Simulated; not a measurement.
Crystal: TaP.

```
CELL_PARAMETERS angstrom
3.32030 0.00000 0.00000
-1.66015 2.87547 0.00000
0.00000 0.00000 3.31201
ATOMIC_POSITIONS crystal
Ta 0.66667 0.33333 0.00000
P 0.00000 0.00000 0.50000
```

Measurements of this composition are mostly on another form, of space group No. 109.

Base run:

```yaml
Program: an electronic-structure code
Functional: LDA
Potentials_or_basis: all-electron LAPW, scalar-relativistic
Cutoff: 256 eV (chosen from the basis error)
Basis_error_allowed: 0.001 eV/atom
k_mesh: 9 × 9 × 8
Occupations: fermi-dirac, width 0.05 eV
Spin: no spin polarisation
```

Its results: pressure -7.9 GPa.

Problem. The run is repeated on the same cell with these changes: functional from LDA to PBE. What comes out?

Solution. Pressure 1.7 GPa.

PBE binds less tightly than LDA, so the same cell stands under more pressure.

Wall-clock times with 2 atoms in the input: LDA band structure, 27 s; PBE band structure, 28 s. They ran on one thread of Intel Xeon at 2.7 GHz. This isn't a like-for-like benchmark. The hosts were shared, so the times are rough. The program was a development build.
